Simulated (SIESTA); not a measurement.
A run of SIESTA 5.4.2:

Contents of MgSe.fdf:

```
SystemName                      MgSe
SystemLabel                     MgSe
NumberOfSpecies                 2
NumberOfAtoms                   2
%block ChemicalSpeciesLabel
  1  34 Se
  2  12 Mg
%endblock ChemicalSpeciesLabel
%include structure.fdf

%block kgrid.MonkhorstPack
    6   0   0  0.0
    0   6   0  0.0
    0   0   6  0.0
%endblock kgrid.MonkhorstPack
%block XC.Mix
  2
  GGA LIBXC-00-GGA_X_PBE 1.0 0.0
  GGA LIBXC-00-GGA_C_PBE 0.0 1.0
%endblock XC.Mix
PAO.BasisSize                   SZP
PAO.EnergyShift                 0.01 Ry
Mesh.Cutoff                     800 Ry
Spin                            spin-orbit
%block DM.InitSpin
    1   0.501    54.74    45.00
    2   0.000     0.00     0.00
%endblock DM.InitSpin
WriteOrbMom                     true
OccupationFunction              FD
ElectronicTemperature           0.05 eV
MaxSCFIterations                200
SCF.MustConverge                false
SCF.Mixer.Method                Pulay
SCF.Mixer.Weight                0.1
SCF.Mixer.History               10
SCF.DM.Tolerance                5.0e-05
SCF.H.Tolerance                 1.0e-03 eV
WriteForces                     true
Charge.Mulliken                 end
%block ProjectedDensityOfStates
  EF -25.0 10.0 0.1 301 eV
%endblock ProjectedDensityOfStates
%block PDOS.kgrid.MonkhorstPack
    9   0   0  0.0
    0   9   0  0.0
    0   0   9  0.0
%endblock PDOS.kgrid.MonkhorstPack
```

File structure.fdf:

```
LatticeConstant                 1.0 Ang
%block LatticeVectors
     0.0116280000     2.7329660000     2.7446270000
     2.7099860000     0.0678250000     2.6884300000
     2.7901510000     2.7569340000    -0.0123400000
%endblock LatticeVectors
AtomicCoordinatesFormat         Fractional
%block AtomicCoordinatesAndAtomicSpecies
     0.5000000000     0.5000000000     0.5000000000  1  Se
     0.0000000000     0.0000000000     0.0000000000  2  Mg
%endblock AtomicCoordinatesAndAtomicSpecies
```

Potentials or basis: PseudoDojo 0.4 standard (PBE files, fully relativistic), SZP (energy shift 0.01 Ry).

The run is started by

```console
$ siesta < MgSe.fdf > MgSe.out 2>&1
```

Hardware: 1 thread of Arm Neoverse V2, on a shared host.

Task: Estimate the wall time of this run.

Result: Run time: 22 s on 1 thread of Arm Neoverse V2, with other jobs on the host, peak memory 0.24 GiB. Counts: scf iterations 9, k points 216, bands 44.
